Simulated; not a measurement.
## EuBi2BrO4, single point

We look at EuBi2BrO4: a measured crystal structure (space group P4/mmm), with 8 atoms per cell. Source: COD entry 1526514, which need not be the ambient phase.

The calculation used an electronic-structure code, DFT, PBE, PAW, plane waves, scalar-relativistic.

Input file:

```yaml
crystal:
  lattice:
    - [3.9012, 0.0, 0.0]
    - [0.0, 3.9012, 0.0]
    - [0.0, 0.0, 9.179]
  atoms:
    - { symbol: Br, position: [0.0, 0.0, 0.5] }
    - { symbol: Bi, position: [0.5, 0.5, 0.7257] }
    - { symbol: Bi, position: [0.5, 0.5, 0.2743] }
    - { symbol: Eu, position: [0.0, 0.0, 0.0], spin: 7.0 }
    - { symbol: O, position: [0.5, 0.0, 0.847] }
    - { symbol: O, position: [0.0, 0.5, 0.847] }
    - { symbol: O, position: [0.5, 0.0, 0.153] }
    - { symbol: O, position: [0.0, 0.5, 0.153] }
magnetization:
  spin_polarized: true
hamiltonian:
  xc: pbe
  pseudopotentials: { kind: paw }
basis:
  ecutwfc: 420
kpoints:
  mp_grid: { grid: [5, 5, 3] }
scf:
  occupations: { method: fermi_dirac, width: 0.05 }
  lower_state_search: standard
output:
  forces: true
  stress: true
```

The run was started with:
```sh
dft run input.yaml --threads 2 --pin off --max-ram 5120MiB --backend cpu --events-out ev --progress --plain --runs-dir out
```

Output (shortened):

```
the run goes by scf.lower_state_search standard: where its kind and settings allow, a search for a lower-energy state can add stability tests and further SCF calculations, which can take several times, in some runs tens of times, as long as the SCF (see the manual's entry of the key); [...]
Pseudopotentials: kind: paw
Pseudopotential: Br, paw, valence charge 7, recommended cutoff 420 eV (normal), Br.paw
Pseudopotential: Bi, paw, valence charge 15, recommended cutoff 420 eV (normal), Bi.paw
Pseudopotential: Eu, paw, valence charge 17, recommended cutoff 420 eV (normal), Eu.paw
Pseudopotential: O, paw, valence charge 6, recommended cutoff 420 eV (normal), O.paw
Functional definition: PBE
Crystal: 8 atoms, lattice volume = 139.699 Å³
Basis set: ecut = 420 eV, 2719 PW (Γ), exchange–correlation on 54×54×128 points (8 copies of the dense FFT grid, shifted against one another)
Bands: 51, of which v1, the nominal top of the filled ones, is band 39 counted from 1 (38 counted from 0)
Symmetry: 16 space group operations
Space group: P4/mmm (ITA 123), of the structure as read, at distance tolerance 5.2e-5 Å
Magnetic group: BNS 123.339 (UNI 999), of the structure as read, at distance tolerance 5.2e-5 Å
k-points: 12 of 75
Non-local potential: Br, projectors of the file, l = 0: 2, l = 1: 2, l = 2: 2
Non-local potential: Bi, projectors of the file, l = 0: 2, l = 1: 2, l = 2: 2, l = 3: 2
Non-local potential: Eu, projectors of the file, l = 0: 3, l = 1: 2, l = 2: 2, l = 3: 3
Non-local potential: O, projectors of the file, l = 0: 2, l = 1: 2, l = 2: 1
Initial density: superposition of atomic densities (chi_scale 0.1, normalization cell, long waves of neutral atoms (reshape's long-wave potential 2.12 eV rms, cloud 2.14 Å wide))
Starting moments: Σ|m| = 7 μB on 1 of 8 sites
Initial wavefunctions: pseudopotential atomic-orbital guess
Functional: x = pbe(κ = 0.804, μ = 0.2195149727645171), c = pbe(β = 0.06672455060314922)
SCF iter   1: F=—  HF=-38618.727512 eV  |F-HF|=—  |Δ(HF+E_count)|=         —  Δρ=3.90e-2 (↑3.90e-2 ↓3.82e-2)  dr2=9.84e0  dr2_m=1.42e-1  M=6.000 μB ∫|m|=6.242 μB  β_m=0.30  ethr=3.10e-3  ⟨swp⟩=7.2  Hψ=4950  notcnv=0
Mixer restart at iter 1: flushing history
preconditioner: auto → Kerker (q_TF=auto, 2.476 Å⁻¹)  [metal: Δε(μ)=0.011 eV  Ē_g=16.061 eV  σ=0.050 eV  W_gap=0.05  n_scr=38 (ndim 8)  ℏωp=27.4 eV  f_vac=0.000  D(μ)=9.40/eV (n_scr^D=86)]
spin=Collinear: Kerker preconditioning applied to the charge; magnetization (m = ρ↑ − ρ↓) channel mixes plain (no charge-response kernel on spin).
SCF iter   2: F=—  HF=-38617.379797 eV  |F-HF|=—  |Δ(HF+E_count)|=    1.35e0  Δρ=2.26e-2 (↑2.18e-2 ↓2.26e-2)  dr2=3.36e0  dr2_m=6.19e-2  M=6.000 μB ∫|m|=6.298 μB  β_m=0.46  ethr=3.10e-3  ⟨swp⟩=2.8  Hψ=2066  notcnv=0  defer=78
SCF iter   3: F=—  HF=-38616.795855 eV  |F-HF|=—  |Δ(HF+E_count)|=   5.84e-1  Δρ=9.63e-3 (↑9.63e-3 ↓9.56e-3)  dr2=6.56e-1  dr2_m=8.10e-3  M=6.000 μB ∫|m|=6.326 μB  β_m=0.64  ethr=3.10e-3  ⟨swp⟩=3.8  Hψ=2485  notcnv=0  defer=82
SCF iter   4: F=—  HF=-38616.722104 eV  |F-HF|=—  |Δ(HF+E_count)|=   7.38e-2  Δρ=4.17e-3 (↑4.17e-3 ↓2.58e-3)  dr2=1.91e-1  dr2_m=2.53e-3  M=6.000 μB ∫|m|=6.356 μB  β_m=0.75  ethr=8.40e-4  ⟨swp⟩=3.8  Hψ=2542  notcnv=0  defer=90
SCF iter   5: F=—  HF=-38616.726981 eV  |F-HF|=—  |Δ(HF+E_count)|=   4.88e-3  Δρ=1.67e-3 (↑1.67e-3 ↓1.60e-3)  dr2=7.81e-2  dr2_m=2.60e-4  M=6.000 μB ∫|m|=6.361 μB  β_m=0.84  ethr=2.45e-4  ⟨swp⟩=2.7  Hψ=1619  notcnv=0  defer=90
SCF iter   6: F=—  HF=-38616.716737 eV  |F-HF|=—  |Δ(HF+E_count)|=   1.02e-2  Δρ=9.12e-4 (↑8.61e-4 ↓9.12e-4)  dr2=2.93e-2  dr2_m=3.72e-5  M=6.000 μB ∫|m|=6.381 μB  β_m=0.92  ethr=1.00e-4  ⟨swp⟩=2.7  Hψ=1918  notcnv=0  defer=90
SCF iter   7: F=—  HF=-38616.712787 eV  |F-HF|=—  |Δ(HF+E_count)|=   3.95e-3  Δρ=8.43e-4 (↑8.43e-4 ↓4.55e-4)  dr2=5.83e-3  dr2_m=8.21e-5  M=6.000 μB ∫|m|=6.373 μB  β_m=0.96  ethr=3.76e-5  ⟨swp⟩=2.5  Hψ=1958  notcnv=0  defer=86
SCF iter   8: F=—  HF=-38616.713516 eV  |F-HF|=—  |Δ(HF+E_count)|=   7.28e-4  Δρ=2.80e-4 (↑2.80e-4 ↓1.77e-4)  dr2=6.60e-4  dr2_m=1.59e-5  M=6.000 μB ∫|m|=6.363 μB  β_m=0.98  ethr=7.48e-6  ⟨swp⟩=2.3  Hψ=2122  notcnv=0  defer=81
SCF iter   9: F=—  HF=-38616.713569 eV  |F-HF|=—  |Δ(HF+E_count)|=   5.34e-5  Δρ=8.42e-5 (↑8.42e-5 ↓7.01e-5)  dr2=9.17e-5  dr2_m=5.11e-7  M=6.000 μB ∫|m|=6.360 μB  β_m=0.99  ethr=8.46e-7  ⟨swp⟩=2.1  Hψ=2216  notcnv=0  defer=79
SCF iter  10: F=—  HF=-38616.714278 eV  |F-HF|=—  |Δ(HF+E_count)|=   7.09e-4  Δρ=5.21e-5 (↑5.21e-5 ↓4.14e-5)  dr2=1.67e-5  dr2_m=6.88e-7  M=6.000 μB ∫|m|=6.361 μB  β_m=0.99  ethr=1.18e-7  ⟨swp⟩=2.0  Hψ=1918  notcnv=0  defer=79
SCF iter  11: F=—  HF=-38616.714290 eV  |F-HF|=—  |Δ(HF+E_count)|=   1.19e-5  Δρ=4.59e-5 (↑4.59e-5 ↓1.82e-5)  dr2=6.14e-6  dr2_m=3.97e-7  M=6.000 μB ∫|m|=6.362 μB  β_m=0.96  ethr=2.14e-8  ⟨swp⟩=2.4  Hψ=1985  notcnv=0  defer=79
SCF iter  12: F=—  HF=-38616.714291 eV  |F-HF|=—  |Δ(HF+E_count)|=   1.90e-6  Δρ=1.90e-5 (↑1.90e-5 ↓1.30e-5)  dr2=1.55e-6  dr2_m=4.69e-8  M=6.000 μB ∫|m|=6.362 μB  β_m=0.89  ethr=7.87e-9  ⟨swp⟩=2.2  Hψ=2177  notcnv=0  defer=79
SCF iter  13: F=—  HF=-38616.714292 eV  |F-HF|=—  |Δ(HF+E_count)|=   3.49e-7  Δρ=5.19e-6 (↑5.19e-6 ↓2.79e-6)  dr2=1.55e-7  dr2_m=5.66e-9  M=6.000 μB ∫|m|=6.362 μB  β_m=0.94  ethr=1.99e-9  ⟨swp⟩=2.0  Hψ=1656  notcnv=0  defer=79
SCF iter  14: F=—  HF=-38616.714292 eV  |F-HF|=—  |Δ(HF+E_count)|=   1.05e-7  Δρ=1.36e-6 (↑1.36e-6 ↓1.18e-6)  dr2=2.23e-8  dr2_m=4.27e-11  M=6.000 μB ∫|m|=6.362 μB  β_m=0.97  ethr=1.98e-10  ⟨swp⟩=2.0  Hψ=2161  notcnv=0  defer=79
SCF iter  15: F=-38616.714292 eV  HF=-38616.714292 eV  |F-HF|=3.78e-9  |Δ(HF+E_count)|=   6.17e-9  Δρ=9.26e-7 (↑9.26e-7 ↓8.10e-7)  dr2=6.26e-9  dr2_m=1.15e-10  M=6.000 μB ∫|m|=6.362 μB  ethr=2.85e-11  ⟨swp⟩=2.5  Hψ=4046  notcnv=0
SCF 1 converged in 15 iterations: F = -38616.714292 eV  dr2 = 6.26e-9
  greatest PAW one-centre occupation: 1.000 electrons in one spin orbital (limit 2), on the Eu atom at site 3 (counted from 0), in its partial waves of l = 0
SCF converged after 15 iterations
Magnetization: 6.0000 μB (42.0000 up, 36.0000 down)
Absolute magnetization: 6.3620 μB (∫|ρ↑−ρ↓|, with the PAW one-centre terms)
Spin contamination: 0.0829 ħ² per cell (⟨S²⟩ above its minimum at these occupations)
Per-site moments (μB) at R_I (Å): [(-0.0035, 1.4230), (0.0009, 0.9264), (0.0009, 0.9264), (5.9863, 0.9914), (-0.0419, 0.9264), (-0.0419, 0.9264), (-0.0419, 0.9264), (-0.0419, 0.9264)]
Free energy (F): -38616.714292 eV
Harris-Foulkes:  -38616.714292 eV  (|F-HF|=3.78e-9)
Internal energy: -38616.684578 eV  (E = F + TS)
E sigma→0 (E₀):  -38616.699435 eV
Entropy (-TS):   -0.029714 eV (-3.714 meV/atom)
Fermi energy:    9.927313 eV
--- Per-component energies (eV) ---
  E_band       = -161.945789
  E_kinetic    = 1807.652810
  E_local      = -7828.636198  (includes V_loc(G=0)·N_el)
  E_nonlocal   = 1828.238430
  E_hartree    = 2971.124256
  E_xc         = -1051.273465
  E_vxc        = -986.509011  (∫ρ·V_xc dr)
  E_paw        = -30575.250187  (= ΣΔE_a)
  E_vpaw       = -924.953766  (= ΣTr[D̂ρ^β])
  E_aug_tail   = 0.008899  (compensation charges beyond the density's cutoff)
  E_ewald      = -5768.549123
  E_smearing   = -0.029714  (= −TS)
  E_closure    = -0.000000  (closes the sum)
  Σ components = -38616.714292   (vs F -38616.714292, Δ=0.00e0)
--- Forces (eV/Å), atoms counted from 1 ---
  atom   1  Br     0.00000000     0.00000000     0.00000000
  atom   2  Bi     0.00000000     0.00000000     0.01011905
  atom   3  Bi    -0.00000000     0.00000000    -0.01011905
  atom   4  Eu     0.00000000     0.00000000     0.00000000
  atom   5  O      0.00000000     0.00000000    -0.22617600
  atom   6  O     -0.00000000     0.00000000    -0.22617600
  atom   7  O     -0.00000000     0.00000000     0.22617600
  atom   8  O      0.00000000     0.00000000     0.22617600
  max |Σ_I F_I| component: 5.55e-17 eV/Å
--- Stress (GPa, compression-positive) ---
        3.859946       0.000000       0.000000
        0.000000       3.859946       0.000000
        0.000000       0.000000       3.697171
  P = ⅓ Tr σ = 3.8057 GPa (38.057 kbar)
```

Among 12 converged runs of this cell from various starts and settings, this end is the lowest found.

Spin–orbit coupling is left out, so orbital moments of the f shell are missing. A semilocal functional without U tends to delocalise d and f electrons, and can give a metal where the real compound is an insulator. With one magnetic atom in the cell its copies can only be parallel; orders in a larger cell may lie lower.

The run took 8.1 s on 2 threads of Arm Neoverse V2, with other jobs on the host, peak memory 0.52 GiB.
